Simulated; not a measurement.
ScCuO2, relaxation

Run with:

```bash
dft run input.yaml --threads 2 --pin off --max-ram 3584MiB --backend cpu --events-out ev --progress --plain --runs-dir out
```

input.yaml:

```yaml
crystal:
  lattice:
    - [3.21613226, 0.0, 0.0]
    - [-1.60806613, 2.78525524, 0.0]
    - [0.0, 0.0, 11.3728017]
  atoms:
    - { symbol: Cu, position: [0.3333, 0.6667, 0.25] }
    - { symbol: Cu, position: [0.6666, 0.3333, 0.75] }
    - { symbol: Sc, position: [0.0, 0.0, 0.0] }
    - { symbol: Sc, position: [0.0, 0.0, 0.5] }
    - { symbol: O, position: [0.3333, 0.6667, 0.08969] }
    - { symbol: O, position: [0.6666, 0.3333, 0.58969] }
    - { symbol: O, position: [0.3333, 0.6667, 0.41031] }
    - { symbol: O, position: [0.6667, 0.3334, 0.91031] }
  symmetry: { tolerance: 0.0003 }
kpoints:
  mp_grid: { grid: [9, 9, 3], shift: [0, 0, 0] }
magnetization:
  spin_polarized: false
scf:
  occupations: { method: gaussian, width: 0.2837 }
  lower_state_search: "off"
hamiltonian:
  pseudopotentials: { kind: paw }
  xc: r2scan
  hubbard:
    projectors: all-electron-ortho-atomic
    sites: [{ species: Cu, l: d, u_eff: 5.12 }]
basis:
  ecutwfc: 500
  fft_grid_basis: typed
relax:
  max_steps: 60
  cell: { p_target: 20.0 }
  f_tol: 0.03
output:
  forces: true
  stress: true
  eigenvalues: true
  bader: true
  populations: true
  elf: true
  write_potential: true
  volumetric_format: npy
  dos:
    e_range: [-12, 8]
    de: 0.05
    projected: { site_lists: { Cu: [Cu], O: [O], Sc: [Sc] } }
  write_density: true
checkpoint:
  read: saved_state
```

Origin of the cell: a database entry, scaled a little.

The saved state is a converged single point of the same cell.

Steps («new basis» is an SCF on plane waves selected anew at the same cell):

```
step  ΔH (meV/atom)  max force component (eV/Å)  P (GPa)  volume (Å³)  SCF iterations   step was
   1            0.0                       0.444     1.00       101.87               7   accepted
   2          -90.3                       0.136    18.47        91.83               8   accepted
   3          -90.8                       0.101    19.85        91.26               6   accepted
   4          -91.0                       0.005    20.02        91.23               5   accepted
   5          -91.0                       0.000    20.00        91.24               5   accepted
   6          -90.0                       0.000    20.01        91.24               8  new basis
```

Step 1, with forces in eV/Å:

```xyz
8
Lattice="3.216 0.000 0.000 -1.608 2.785 0.000 0.000 0.000 11.373" Properties=species:S:1:pos:R:3:forces:R:3 pbc="T T T" step=1
Cu    0.000    1.857    2.843    0.000    0.000    0.000
Cu    1.608    0.928    8.530    0.000    0.000    0.000
Sc    0.000    0.000    0.000    0.000    0.000    0.000
Sc    0.000    0.000    5.686    0.000    0.000    0.000
O     0.000    1.857    1.020    0.000    0.000   -0.444
O     1.608    0.928    6.706    0.000    0.000   -0.444
O     0.000    1.857    4.666    0.000    0.000    0.444
O     1.608    0.928   10.353    0.000    0.000    0.444
```

Step 2, with forces in eV/Å:

```xyz
8
Lattice="3.057 0.000 0.000 -1.529 2.647 0.000 0.000 0.000 11.346" Properties=species:S:1:pos:R:3:forces:R:3 pbc="T T T" step=2
Cu    0.000    1.765    2.837    0.000    0.000    0.000
Cu    1.529    0.882    8.510    0.000    0.000    0.000
Sc    0.000    0.000    0.000    0.000    0.000    0.000
Sc    0.000    0.000    5.673    0.000    0.000    0.000
O     0.000    1.765    1.031    0.000    0.000    0.136
O     1.529    0.882    6.704    0.000    0.000    0.136
O     0.000    1.765    4.643    0.000    0.000   -0.136
O     1.529    0.882   10.316    0.000    0.000   -0.136
```

Step 3, with forces in eV/Å:

```xyz
8
Lattice="3.050 0.000 0.000 -1.525 2.642 0.000 0.000 0.000 11.325" Properties=species:S:1:pos:R:3:forces:R:3 pbc="T T T" step=3
Cu    0.000    1.761    2.831    0.000    0.000    0.000
Cu    1.525    0.881    8.494    0.000    0.000    0.000
Sc    0.000    0.000    0.000    0.000    0.000    0.000
Sc    0.000    0.000    5.663    0.000    0.000    0.000
O     0.000    1.761    1.031    0.000    0.000    0.101
O     1.525    0.881    6.693    0.000    0.000    0.101
O     0.000    1.761    4.632    0.000    0.000   -0.101
O     1.525    0.881   10.295    0.000    0.000   -0.101
```

Step 6, with forces in eV/Å:

```xyz
8
Lattice="3.053 0.000 0.000 -1.526 2.644 0.000 0.000 0.000 11.304" Properties=species:S:1:pos:R:3:forces:R:3 pbc="T T T" step=6
Cu    0.000    1.763    2.826    0.000    0.000    0.000
Cu    1.526    0.881    8.478    0.000    0.000    0.000
Sc    0.000    0.000    0.000    0.000    0.000    0.000
Sc    0.000    0.000    5.652    0.000    0.000    0.000
O     0.000    1.763    1.030    0.000    0.000    0.000
O     1.526    0.881    6.682    0.000    0.000    0.000
O     0.000    1.763    4.622    0.000    0.000    0.000
O     1.526    0.881   10.274    0.000    0.000    0.000
```

```
Enthalpy lowered by     : 90.0 meV/atom
Volume change           : -10.44 %
Final pressure          : 20.01 GPa
Relaxation steps listed : 6
```

Caveats: the relaxation held the start's symmetry, so the end may be a saddle point; wide smearing.

Time: 98 s on 2 threads of AMD EPYC 7R43 64-Core Processor (Zen 3) (shared host), peak memory 0.93 GiB, from a saved density.
